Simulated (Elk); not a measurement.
## ZrC: levels along high-symmetry lines

```
Zr C
1.0
     3.39148    0.00000    0.00000
    -1.69574    2.93710    0.00000
     0.00000    0.00000    5.29005
Zr C
2 2
Direct
  0.33333 0.66667 0.25000
  0.66667 0.33333 0.75000
  0.00000 0.00000 0.00000
  0.00000 0.00000 0.50000
```

Atoms are numbered in the order listed.

Structure from Materials Project entry mp-1014307 (possibly hypothetical), not relaxed further.

These are results of DFT, PBE, all-electron APW+lo, Dirac cores, scalar-relativistic bands with second-variational spin-orbit coupling (Elk 11.2.3 with local patches), not measurements.

Settings: a Γ-centred 10×10×6 k mesh, Fermi–Dirac smearing of 0.0816 eV, R·Kmax = 8 on the mean sphere radius, lmax = 10, no spin polarisation; no run of a second program bears this one out, and levels, gaps and moments can depend on Elk's basis and start; second-variational spin–orbit splittings of p shells run somewhat low.

Points in fractions of the reciprocal vectors of this cell: Γ (0, 0, 0), M (0.5, 0, 0), K (0.333, 0.333, 0), A (0, 0, 0.5), L (0.5, 0, 0.5), H (0.333, 0.333, 0.5). The path joins them by straight lines in the order Γ–M–K–Γ–A–L–H–A–L; legs that retrace an earlier one aren't tabulated. Energies are in eV from the Fermi level.

Q: List the levels at K between -20 and 10 eV.

A: -9.91 (×2), -9.55 (×2), -4.00 (×2), -3.57 (×2), -3.46 (×2), -3.30 (×2), -3.30 (×2), 0.39 (×2), 0.89 (×2), 0.94 (×2), 4.12 (×2), 4.16 (×2), 4.82 (×2), 5.09 (×2), 7.20 (×2), 7.37 (×2), 7.42 (×2), 8.25 (×2).

Q: List the levels at A between -20 and 10 eV.

A: -10.60 (×4), -2.84 (×4), -2.58 (×4), -2.57 (×4), 3.25 (×4), 3.26 (×4), 3.79 (×4), 5.01 (×4), 5.06 (×4), 5.07 (×4).

Q: List the levels at M between -20 and 10 eV.

A: -10.13 (×2), -9.43 (×2), -5.48 (×2), -3.61 (×2), -3.35 (×2), -2.99 (×2), -1.62 (×2), -0.94 (×2), 1.36 (×2), 3.94 (×2), 4.11 (×2), 4.12 (×2), 4.54 (×2), 4.62 (×2), 4.70 (×2), 5.37 (×2), 8.18 (×2), 8.47 (×2), 8.96 (×2).

Q: What is the band gap?

A: none: bands cross the Fermi level, a metal.

Cost: the Elk run behind this (4 atoms in its input) needed 16 min (wall time) on one thread of Intel Xeon Platinum 8488C (Sapphire Rapids). The command was `OMP_NUM_THREADS=1 elk`. The host was shared with other jobs.
